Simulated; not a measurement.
# Nb₂O₅, one structure, two calculations

Cell: an entry of the Crystallography Open Database (COD) whose atoms were relaxed with PBE, the cell held.

Space group C2/c (No. 15); a = 12.7300, b = 4.8800, c = 5.5600 Å, β = 105.05°.

```
site  Wyckoff  site symmetry       x       y       z
  Nb       8f              1  0.6396  0.2586  0.2479
  O5       8f              1  0.3922  0.9437  0.0334
  O9       8f              1  0.7943  0.0723  0.3718
 O13       4e              2  0.5000  0.4029  0.2500
```

One atom of each set is listed; the run and its k-mesh use a cell of 14 atoms with edges of 6.82, 6.82, 5.56 Å.

First run. Method: Kohn–Sham DFT, PBE, plane waves and PAW, scalar-relativistic, 420 eV cutoff, Γ-centred 5×5×5 k-points, Fermi–Dirac smearing 0.02 eV.

```csv
site,V_zz (10²¹ V/m²),η
Nb,6.19,0.47
O5,1.24,0.59
O9,-3.37,0.31
O13,-2.14,0.87
```

Second run. The same atoms and settings, except that spin–orbit coupling is included (fully relativistic PAW files).

Problem. What does the second run give?

Solution. 

| site | V_zz | η | change of V_zz |
| --- | --- | --- | --- |
| Nb | 6.20 | 0.47 | +0.01 |
| O5 | 1.25 | 0.59 | +0.01 |
| O9 | -3.38 | 0.31 | -0.01 |
| O13 | -2.14 | 0.88 | 0.00 |

No V_zz moves by more than 0.02.

At this cell the PBE pressure is 5 GPa, so with PBE the cell would grow if it were relaxed.

Timing: of two timed runs behind this (inputs of 14 atoms), the shorter took 21 s of wall time and the longer 53 s, on 4 threads of Intel Xeon Platinum 8488C (Sapphire Rapids). Launch command: `dft run input.yaml --threads 4 --pin off --max-ram 8192MiB --backend cpu --events-out ev --progress --plain --runs-dir out`. The hosts were shared, and the program was a development build.
